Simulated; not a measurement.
An input and the part of its output that reports the observables at the nuclei.

The cell is a computed structure from the Materials Project (it need not be an observed phase), atoms as given.

```yaml
crystal:
  lattice:
    - [5.830825, 0.0, 0.0]
    - [0.0, 5.830825, 0.0]
    - [0.0, 0.0, 8.17585]
  atoms:
    - { symbol: V, position: [0.001095, 0.274035, 0.020406] }
    - { symbol: V, position: [0.274035, 0.998905, 0.770406] }
    - { symbol: V, position: [0.725965, 0.001095, 0.270406] }
    - { symbol: V, position: [0.998905, 0.725965, 0.520406] }
    - { symbol: O, position: [0.022215, 0.769241, 0.723789] }
    - { symbol: O, position: [0.230759, 0.022215, 0.973789] }
    - { symbol: O, position: [0.769241, 0.977785, 0.473789] }
    - { symbol: O, position: [0.977785, 0.230759, 0.223789] }
    - { symbol: F, position: [0.015654, 0.219401, 0.769043] }
    - { symbol: F, position: [0.224424, 0.534244, 0.480123] }
    - { symbol: F, position: [0.225507, 0.472927, 0.008965] }
    - { symbol: F, position: [0.219401, 0.984346, 0.519043] }
    - { symbol: F, position: [0.465756, 0.224424, 0.730123] }
    - { symbol: F, position: [0.472927, 0.774493, 0.758965] }
    - { symbol: F, position: [0.527073, 0.225507, 0.258965] }
    - { symbol: F, position: [0.534244, 0.775576, 0.230123] }
    - { symbol: F, position: [0.780599, 0.015654, 0.019043] }
    - { symbol: F, position: [0.774493, 0.527073, 0.508965] }
    - { symbol: F, position: [0.775576, 0.465756, 0.980123] }
    - { symbol: F, position: [0.984346, 0.780599, 0.269043] }
kpoints:
  mp_grid: { grid: [4, 4, 3] }
scf:
  occupations: { method: fermi_dirac, width: 0.02 }
hamiltonian:
  xc: pbe
  pseudopotentials: { kind: paw }
output:
  forces: true
  stress: true
  populations: true
  efg:
    quadrupole_moments_barn: { V: -0.052, O: -0.02558 }
    contact_densities: true
  write_density: true
  write_potential: true
  elf: true
  volumetric_format: npy
```

```sh
dft run input.yaml --threads 1 --pin off --max-ram 2560MiB --backend cpu --events-out ev --progress --plain --runs-dir out
```

Of the output, the block on the nuclei alone is shown; the set-up, the SCF iterations, energies, forces and stress are cut. One atom of each set with nearly equal values is shown.

```
--- PAW observables at the nuclei: V_zz in 10²¹ V/m², potentials from the cell's mean, atoms counted from 1 ---
  atom   1  V  V_zz =    -4.590407   η = 0.7048   by run symmetry: allowed   C_q = +5.7718 MHz
            electrostatic potential = -2680.925559 V   contact ρ = 66016.394002 e/Å³
  atom   5  O  V_zz =    -1.304776   η = 0.8531   by run symmetry: allowed   C_q = +0.8070 MHz
            electrostatic potential = -616.588094 V   contact ρ = 2161.120692 e/Å³
  atom   9  F  V_zz =    -6.286716   η = 0.8361   by run symmetry: allowed
            electrostatic potential = -733.800526 V   contact ρ = 3128.580895 e/Å³
  atom  10  F  V_zz =    +7.852663   η = 0.4651   by run symmetry: allowed
            electrostatic potential = -733.482859 V   contact ρ = 3130.321371 e/Å³
  atom  11  F  V_zz =    +6.119527   η = 0.2674   by run symmetry: allowed
            electrostatic potential = -733.305597 V   contact ρ = 3130.315064 e/Å³
```

Hardware: 1 thread of Arm Neoverse V1 (aarch64; 8 cores open to the job, memory cap 2.5 GiB, no GPU), a shared host with a load of 0.3 a core. Wall time 56 s, CPU time 56 s, peak memory 0.6 GiB.

The largest force is 1.0 eV/Å, so the atoms aren't at the calculated equilibrium and relaxing them would move these values.
